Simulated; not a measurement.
The cell is a 3-atom cell of YHSe (P-6m2) from a materials database; cell and atoms were relaxed with r2SCAN. The symmetry is P-6m2 (No. 187, hexagonal); conventional cell a = 3.839 Å, c = 3.919 Å, 16.67 Å³ an atom. Around Y lie 3 H at 2.22 Å and 6 Se at 2.96 Å; around H lie 3 Y at 2.22 Å and 6 Se at 2.96 Å; around Se lie 6 Y at 2.96 Å and 6 H at 2.96 Å.

4 runs of the program on this cell differ in the functional (and in the settings that go with it). Levels are in eV from each run's valence top; v1 is the last filled band, c1 the first empty one.

Run A, mean stress -0.8 GPa (compression positive):
```tsv
point	v5	v3	v1	c1	c2	c3
Γ	-14.44	-1.81	-1.57	2.94	5.53	5.53
M	-13.37	-2.50	-1.57	4.21	5.12	6.17
K	-13.24	-4.35	-0.78	3.71	4.44	4.85
A	-13.48	-1.16	0.00	3.38	3.38	5.46
```

Run B, mean stress -0.2 GPa (compression positive):
```tsv
point	v5	v3	v1	c1	c2	c3
Γ	-13.97	-1.70	-1.46	2.55	4.94	4.94
M	-12.97	-2.38	-1.44	3.77	4.51	5.61
K	-12.85	-4.03	-0.72	3.19	3.98	4.29
A	-13.09	-1.08	0.00	2.87	2.87	4.90
```

Run C, mean stress +8.6 GPa (compression positive):
```tsv
point	v5	v3	v1	c1	c2	c3
Γ	-17.74	-1.95	-1.40	8.33	11.47	11.47
M	-16.28	-2.66	-1.70	9.63	11.16	12.19
K	-16.10	-5.09	-0.85	9.38	10.33	10.83
A	-16.42	-1.08	0.00	9.05	9.05	11.40
```

Run D, mean stress -0.3 GPa (compression positive):
```tsv
point	v5	v3	v1	c1	c2	c3
Γ	-13.71	-1.70	-1.50	2.17	4.63	4.63
M	-12.72	-2.39	-1.45	3.43	4.19	5.21
K	-12.60	-4.09	-0.73	2.88	3.57	3.96
A	-12.83	-1.10	0.00	2.57	2.57	4.56
```

Q: Match the runs to r2SCANh, DDH-PBE0, PBE0, Hartree-Fock.

A: A is PBE0, B is r2SCANh, C is Hartree-Fock, D is DDH-PBE0. In order of the gap: DDH-PBE0 2.17, r2SCANh 2.55, PBE0 2.94, Hartree-Fock 8.33 eV.

Calculated for a static, non-magnetic cell.

The runs are scalar-relativistic, without spin-orbit coupling.

The stress of a hybrid is loosely converged in these runs.

The meshes of the hybrids are coarse, so their gaps aren't converged to the digits shown.

Run times: 8 timed runs behind this (inputs of 3 atoms) took 9.2 s to 3.1 min of wall time each (median 93 s), on 2 threads of Arm Neoverse N1. Of these: PBE band structure, 9.2 s; PBE relaxation, 19 s; r2SCAN relaxation, 46 s; PBE0 single point, 97 s; r2SCANh single point, 2.1 min. Launch command: `dft run input.yaml --threads 2 --pin off --max-ram 2211MiB --backend cpu --events-out ev --progress --plain --runs-dir out`. This isn't a like-for-like benchmark. The hosts were shared, and the program was a development build.
